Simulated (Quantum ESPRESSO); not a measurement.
**AlP: dielectric tensor and Born charges under several settings**

```
P Al
1.0
     0.00000    2.72550    2.72550
     2.72550    0.00000    2.72550
     2.72550    2.72550    0.00000
P Al
1 1
Direct
  0.75000 0.75000 0.75000
  0.00000 0.00000 0.00000
```

All runs used Quantum ESPRESSO 7.5; k mesh 8 × 8 × 8, shifted; given cell; no spin polarisation; cutoff 612 eV; occupations smeared at first, fixed for the response.

```tsv
level	potentials	pressure (GPa)	ε∞ (diagonal)	Born charge of atom 1 (e)
LDA	GBRV 1.5 LDA	-0.9	8.38	-2.21
PBE	GBRV 1.5 PBE	2.6	8.11	-2.22
PBEsol	GBRV 1.5 PBEsol	0.8	8.32	-2.22
WC	GBRV 1.5 PBE	?	?	?
BLYP	GBRV 1.5 PBE	5.4	7.79	-2.22
AM05	GBRV 1.5 PBE	1.2	8.29	-2.22
```

Problem. What stands in the row left open?

Solution. Pressure 1.0 GPa; ε∞ 8.37; Born charge of atom 1 -2.22 e.

Caveats: the potentials were made for another functional, which shifts forces and pressure (some runs); the cell is more than 3 GPa from zero pressure, which shifts response properties (some runs).

For the row left open. Caveat: the potentials were made for another functional, which shifts forces and pressure.

Cost: 6 timed runs behind this (inputs of 2 atoms) took 49 to 70 s of wall time each (median 68 s), on one thread of Intel Xeon 6975P-C (Granite Rapids). The hosts were shared with other jobs, which can slow a run.
